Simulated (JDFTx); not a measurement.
The system is SnP.

```
Sn P
1.0
     0.00000    2.77934    2.77934
     2.77934    0.00000    2.77934
     2.77934    2.77934    0.00000
Sn P
1 1
Cartesian
  2.7793 2.7793 2.7793
  0.0000 0.0000 0.0000
```

The cell comes from a database or a generator and needn't be the stable form of this composition.

| Quantity | Value |
| --- | --- |
| Program | JDFTx 1.7.0 (patched build) |
| Task | single point |
| Functional | PBE |
| Potentials or basis | PseudoDojo-SR-PBE-0.5-standard |
| Cutoff | 980 eV |
| Density cutoff | 3918 eV |
| k mesh | 8 × 8 × 8 |
| Occupations | fermi-dirac, width 0.05 eV |
| Spin | no spin polarisation |

On this cell: pressure 1.5 GPa; largest force zero by symmetry; band gap on the k mesh none (metal or under the smearing width).

The same run follows on a disturbed copy (atoms moved at random, drawn with an rms of 0.05 Å):

```
Sn P
1.0
     0.00000    2.77934    2.77934
     2.77934    0.00000    2.77934
     2.77934    2.77934    0.00000
Sn P
1 1
Direct
  0.50049 0.49695 0.49559
  0.98547 0.02026 0.00592
```

Q: What changes?

A: The energy (extrapolated to zero smearing) moves by +3.9 meV/atom; pressure 1.8 GPa; largest force 0.168 eV/Å; band gap on the k mesh none (metal or under the smearing width).

Forces in eV/Å, atoms in the order of the input:
```
Sn   0.163 -0.019  0.035
P   -0.163  0.020 -0.035
```

Stress tensor (GPa, compression positive):
```
 2.51 -0.03  0.05
-0.03  1.37 -0.01
 0.05 -0.01  1.42
```

Caveats: the empty levels aren't tightly converged; forces may be off by hundredths of an eV/Å (some runs).

Cost: of two timed runs behind this (PBE single point; inputs of 2 atoms), the shorter took 88 s of wall time and the longer 13 min, on one thread of AMD EPYC 7R43 (Zen 3). Launch command: `jdftx -c 1 -i SnP.in -o SnP.out`. The hosts were shared with other jobs.
